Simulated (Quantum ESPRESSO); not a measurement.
The system is HgS.

```
Hg S
1.0
     0.00000    2.79076    2.79076
     2.79076    0.00000    2.79076
     2.79076    2.79076    0.00000
Hg S
1 1
Cartesian
  0.0000 0.0000 0.0000
  2.7908 2.7908 2.7908
```

Measurements of this composition are mostly on another form, of space group No. 152.

Base run:

```yaml
Program: Quantum ESPRESSO 7.5
Functional: PBEsol
Potentials_or_basis: SG15 PBE 1.2
Cutoff: 898 eV
Density_cutoff: 3592 eV
k_mesh: 8 × 8 × 8
Occupations: fermi-dirac, width 0.05 eV
Spin: no spin polarisation
```

Its results: band gap on the k mesh none (metal or under the smearing width); pressure -4.8 GPa.

Question: After a change of settings the same cell gave: band gap on the k mesh none (metal or under the smearing width); pressure 1.8 GPa. Which change was it?
A. functional from PBEsol to SCAN; k mesh from 8 × 8 × 8 to 6 × 6 × 6
B. functional from PBEsol to r2SCAN; k mesh from 8 × 8 × 8 to 6 × 6 × 6
C. functional from PBEsol to RPBE
D. functional from PBEsol to AM05

Answer: C.

RPBE binds less tightly than PBEsol, so the same cell stands under more pressure.

Caveats: the potentials were made for another functional, which shifts forces and pressure; spin-orbit coupling is left out, which moves the levels of the heavy elements.

Runs at the PBE level aren't shown here.

Run times: 9 timed runs behind this (inputs of 2 atoms) took 76 s to 8.3 min of wall time each (median 83 s), on one thread of Arm Neoverse V1. Among them: RPBE band structure, 76 s; AM05 band structure, 79 s; PBEsol band structure, 83 s; r2SCAN band structure, 8 min; SCAN band structure, 8.2 min. Each time covers all that its run computed. The hosts were shared with other jobs.
